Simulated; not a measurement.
**Na$_{3}$Sb from LDA upwards**

The starting cell is an entry of the Crystallography Open Database (1937):

```xyz
8
Lattice="5.3550 0.0000 0.0000 -2.6775 4.6376 0.0000 0.0000 0.0000 9.4960" Properties=species:S:1:pos:R:3 pbc="T T T"
Na    0.0000    0.0000    2.3740
Na    0.0000    0.0000    7.1220
Na    0.0000    3.0917    5.5362
Na    2.6775    1.5459    0.7882
Na    0.0000    3.0917    8.7078
Na    2.6775    1.5459    3.9598
Sb    0.0000    3.0917    2.3740
Sb    2.6775    1.5459    7.1220
```

Atoms and cell were relaxed at zero pressure with plane-wave PAW DFT (one set of PAW datasets, made under PBE, for all functionals; 420 eV; 6×6×4 Γ-centred mesh, fermi-dirac occupations of width 0.020 eV; no spin polarisation, no spin-orbit coupling, no dispersion correction), keeping the symmetry (P6_3/mmc, No. 194).

**Question.** How do the functionals compare with each other and with the entry?

**Answer.** The relaxed conventional cells:

```csv
functional,a (Å),c (Å),volume (Å³/atom),formation energy (eV/atom)
LDA,5.213,9.264,27.25,-0.463
PBEsol,5.313,9.452,28.88,-0.432
PBE,5.370,9.551,29.81,-0.444
the entry,5.355,9.496,29.48,–
```

LDA gives the smallest volume and PBE the largest, 9.4 % more, the usual order, since LDA overbinds and PBE's gradient terms loosen the lattice. Against the entry's volume: LDA -7.6 %, PBEsol -2.0 %, PBE +1.1 %. No verdict is drawn from this: the entry is old or was flagged in a check, so the entry may be off as well as the functionals. The formation energies span 0.03 eV an atom, lowest under LDA.

Caveats: each relaxation keeps the start's symmetry, so a distorted cell may lie lower; computed cells are at 0 K with fixed nuclei, while the entry holds thermal expansion, often some tenths of a per cent in volume and more in soft crystals; an old entry, and the compound itself may be in doubt; formation energies are at zero smearing against the elements' usual phases under the same functional, gases as free molecules, uncorrected.

Run times: 4 timed runs behind this (inputs of 8 atoms) took 22 to 46 s of wall time each, on 2 threads of AMD EPYC 7B13 (Zen 3). Launch command: `dft run input.yaml --threads 2 --pin off --max-ram 5632MiB --backend cpu --events-out ev --progress --plain --runs-dir out`. The hosts were shared with other jobs. The program was a development build.
